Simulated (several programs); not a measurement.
Many methods on one cell: BaAlSiH (P3m1)

BaAlSiH (P3m1) from a database of computed structures, relaxed with r2SCAN in the unnamed code, was computed with several methods. Space group P3m1 (No. 156), trigonal; conventional cell a = 4.319 Å, c = 5.253 Å, 21.22 Å³ an atom. Ba is surrounded by 3 H at 2.59 Å and 6 Si at 3.47–3.78 Å; Al is surrounded by 1 H at 1.73 Å and 3 Si at 2.53 Å; Si is surrounded by 3 Al at 2.53 Å and 6 Ba at 3.47–3.78 Å; H is surrounded by 1 Al at 1.73 Å and 3 Ba at 2.59 Å. Calculated for a static, non-magnetic cell.

```
CELL_PARAMETERS angstrom
4.31893 0.00000 0.00000
-2.15947 3.74031 0.00000
0.00000 0.00000 5.25328
ATOMIC_POSITIONS crystal
Ba 0.00000 0.00000 0.00136
Al 0.66667 0.33333 0.46351
Si 0.33333 0.66667 0.54302
H 0.66667 0.33333 0.13501
```

Gaps and times are for a single point on this cell; volume and bulk modulus come from each method's own relaxation or energy curve at fixed shape, which is too stiff where a cell has free coordinates or axes. Times are rough, from shared hosts (Arm Neoverse V1; Intel Xeon 6975P-C), and each method has its own mesh and cell size. A double dagger marks a value from a curve with shape and coordinates held. A star marks a curve whose lowest point is an end point. PM6 (MOPAC), PM7 (MOPAC) treat a cluster of cells at its zone centre, which samples few k points: where these miss a band edge, the gap comes out too large for that reason alone. Gaps from k meshes are read at a limited set of points (mesh, symmetry points, PBE's band edges), so each method's own least gap may be somewhat smaller. xTB and the PM methods were fitted mostly to molecules, and can miss a solid's gap by electronvolts. Minimal bases can be far off for gaps. Times of the plane-wave ladder aren't listed, since it ran on unlike processors and cards. GLLB-SC's gap includes the derivative discontinuity. G0W0 is at finite bands, cutoff and mesh. d marks a direct gap, i an indirect one (no mark: not told apart), a dash a value that wasn't computed or didn't pass its checks.

```csv
method,kind,gap (eV),own volume (Å³/atom),bulk modulus (GPa),atoms computed,processor time
PBEsol,semilocal,–,20.29,–,4,–
light PBE (260 eV and a coarse mesh),light plane-wave,0.74 i,21.32‡,54‡,4,1.9 s
PBE/SZV (CP2K),small basis,2.15 i,23.42*‡,52*‡,4,–
PM7 (MOPAC),semi-empirical,5.03,–,–,cluster,–
LDA,semilocal,0.65 i,19.77,–,4,–
PBE,semilocal,0.74 i,21.16,54‡,4,–
PBE/DZVP (CP2K),small basis,0.68 i,21.38‡,55‡,4,–
GLLB-SC (GPAW),model potential,1.63,–,–,4,–
r2SCAN,semilocal,0.97 i,21.22,57‡,4,–
PM6 (MOPAC),semi-empirical,2.62,–,–,cluster,–
PBE+SOC,semilocal,0.73 i,–,–,4,–
PBE/single zeta (GPAW),small basis,0.87 i,–,–,4,–
PBE0,hybrid,1.80 i,–,–,4,–
HSE06,hybrid,1.20 i,–,–,4,–
DDH-PBE0,hybrid,1.03 i,–,–,4,–
G0W0@r2SCAN (140 eV screening cutoff),many-body,1.29,–,–,4,–
G0W0@PBE (120 eV screening cutoff),many-body,1.12,–,–,4,–
G0W0@HSE06 (140 eV screening cutoff),many-body,1.39,–,–,4,–
```

Against HSE06 (1.20 eV) and with closed or daggered gaps left aside, the nearest gap at the points sampled is that of G0W0@PBE (120 eV screening cutoff) (-0.08 eV) and the farthest that of PM7 (MOPAC) (+3.83 eV). HSE06 is only a yardstick of convenience, and nearness to it can be luck.

Volumes against r2SCAN's: PBEsol -4.4 %, LDA -6.8 %, PBE -0.3 %.

Runs without a result: GFN1-xTB (tblite) (single point), GFN2-xTB (tblite) (single point).

Only the rows marked +SOC include spin-orbit coupling.
